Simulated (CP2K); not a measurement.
Wanted: the native input for a CP2K 2026.2 run.

- Task: single point
- Functional: PBE
- Potentials or basis: POTENTIAL_UZH C GTH-PBE-q4; TZVP-MOLOPT-PBE-GTH basis
- Density cutoff: 6123 eV
- k mesh: 12 × 12 × 4
- Occupations: gaussian, width 0.014 eV
- Spin: no spin polarisation
- SCF solver: diagonalisation with k points
- Quickstep method: GPW
- EPS_DEFAULT: 1.0E-10
- EPS_SCF: 1.0E-6
- MAX_SCF: 100
- SCF_GUESS: ATOMIC
- k points reduced by the point group: yes
- Mesh centred on Gamma: yes
- CHOLESKY: OFF
- EPS_EIGVAL: 1.0E-7
- MIXING METHOD: BROYDEN_MIXING
- MIXING ALPHA: 0.4
- NBUFFER: 8
- NGRIDS: 5
- Basis sets: C TZVP-MOLOPT-PBE-GTH-q4
- Potentials: C GTH-PBE-q4 of POTENTIAL_UZH
- ADDED_MOS: [22]
- REL_CUTOFF (Ry): 60 Ry
- MIXING BETA (1/bohr): 1.5 1/bohr
- CUTOFF of the grids: 450 Ry

C:

```
C
1.0
     2.52210    0.00000    0.00000
    -1.26105    2.18420    0.00000
     0.00000    0.00000    8.23710
C
8
Direct
  0.66667 0.33333 0.84375
  0.33333 0.66667 0.34375
  0.66667 0.33333 0.65625
  0.33333 0.66667 0.15625
  0.00000 0.00000 0.90625
  0.00000 0.00000 0.40625
  0.00000 0.00000 0.59375
  0.00000 0.00000 0.09375
```

This is a hexagonal form of diamond, not graphite.

One way to write it, as run:

c_scf.inp

```
&GLOBAL
  PROJECT c_scf
  RUN_TYPE ENERGY_FORCE
  PRINT_LEVEL LOW
&END GLOBAL
&FORCE_EVAL
  METHOD QS
  STRESS_TENSOR ANALYTICAL
  &DFT
    BASIS_SET_FILE_NAME BASIS_MOLOPT_UZH
    POTENTIAL_FILE_NAME POTENTIAL_UZH
    &MGRID
      CUTOFF 450
      REL_CUTOFF 60
      NGRIDS 5
    &END MGRID
    &QS
      METHOD GPW
      EPS_DEFAULT 1.0E-10
    &END QS
    &KPOINTS
      SCHEME MONKHORST-PACK 12 12 4
      GAMMA_CENTERED T
      SYMMETRY T
      SYMMETRY_BACKEND SPGLIB
    &END KPOINTS
    &SCF
      SCF_GUESS ATOMIC
      EPS_SCF 1.0E-6
      MAX_SCF 100
      ADDED_MOS 22
      CHOLESKY OFF
      EPS_EIGVAL 1.0E-7
      &DIAGONALIZATION ON
        ALGORITHM STANDARD
      &END DIAGONALIZATION
      &MIXING ON
        METHOD BROYDEN_MIXING
        ALPHA 0.4
        BETA 1.5
        NBUFFER 8
      &END MIXING
      &SMEAR ON
        METHOD GAUSSIAN
        SIGMA [eV] 0.014
      &END SMEAR
    &END SCF
    &XC
      &XC_FUNCTIONAL PBE
      &END XC_FUNCTIONAL
    &END XC
    &PRINT
      &KPOINTS ON
      &END KPOINTS
      &MULLIKEN ON
      &END MULLIKEN
      &MO ON
        ENERGIES T
        OCCUPATION_NUMBERS T
        &EACH
          QS_SCF 0
        &END EACH
        ADD_LAST NUMERIC
      &END MO
      &LOWDIN ON
      &END LOWDIN
      &HIRSHFELD ON
        SHAPE_FUNCTION DENSITY
      &END HIRSHFELD
    &END PRINT
  &END DFT
  &SUBSYS
    &CELL
      A 2.5221000000 0.0000000000 0.0000000000
      B -1.2610500000 2.1842026709 0.0000000000
      C 0.0000000000 0.0000000000 8.2371000000
      PERIODIC XYZ
    &END CELL
    &COORD
      SCALED
      C   0.6666666667 0.3333333333 0.8437500000
      C   0.3333333333 0.6666666667 0.3437500000
      C   0.6666666667 0.3333333333 0.6562500000
      C   0.3333333333 0.6666666667 0.1562500000
      C   0.0000000000 0.0000000000 0.9062500000
      C   0.0000000000 0.0000000000 0.4062500000
      C   0.0000000000 0.0000000000 0.5937500000
      C   0.0000000000 0.0000000000 0.0937500000
    &END COORD
    &KIND C
      BASIS_SET TZVP-MOLOPT-PBE-GTH-q4
      POTENTIAL GTH-PBE-q4
    &END KIND
    &PRINT
      &ATOMIC_COORDINATES ON
      &END ATOMIC_COORDINATES
      &CELL ON
      &END CELL
    &END PRINT
  &END SUBSYS
  &PRINT
    &FORCES ON
    &END FORCES
    &STRESS_TENSOR ON
    &END STRESS_TENSOR
  &END PRINT
&END FORCE_EVAL
```

Potentials or basis: POTENTIAL_UZH C GTH-PBE-q4; TZVP-MOLOPT-PBE-GTH basis.

The run is started by

```sh
$ OMP_NUM_THREADS=1 cp2k.psmp -i c_scf.inp -o c_scf.out
```

It gave:

```json
{
  "Pressure": "4.3 GPa",
  "Largest force": "0.339 eV/Å",
  "Band gap on the k mesh": "4.86 eV, indirect (least direct gap 5.30 eV)"
}
```

Caveat: the basis of atomic orbitals isn't converged, which shifts pressures, moduli and gaps.

Wall time 2.1 min on 1 thread of Arm Neoverse V2, on a shared host, peak memory 0.49 GiB.
